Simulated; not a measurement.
Sb:

```
Sb
1.0
     3.35453    0.00000    0.00000
    -1.67727    2.90511    0.00000
     0.00000    0.00000    5.47016
Sb
2
Cartesian
  1.6773 0.9684 4.1026
  0.0000 1.9367 1.3675
```

This isn't the form of Sb at room conditions, which is rhombohedral.

Base run:

- Program: an electronic-structure code
- Functional: r2SCAN
- Potentials or basis: all-electron LAPW, scalar-relativistic
- Cutoff: 156 eV (chosen from the basis error)
- Basis error allowed: 0.001 eV/atom
- k mesh: 9 × 9 × 5
- Occupations: fermi-dirac, width 0.05 eV
- Spin: no spin polarisation

Its results: pressure 0.7 GPa.

Problem. The run is repeated on the same cell with these changes: functional from r2SCAN to LDA. What comes out?

Solution. Pressure -2.7 GPa.

Of two timed runs behind this (inputs of 2 atoms), the shorter needed 3.7 s of wall time and the longer 4.1 s, on one thread of AMD EPYC 9R45 (Zen 5). The hosts were shared with other jobs. The program was a development build.
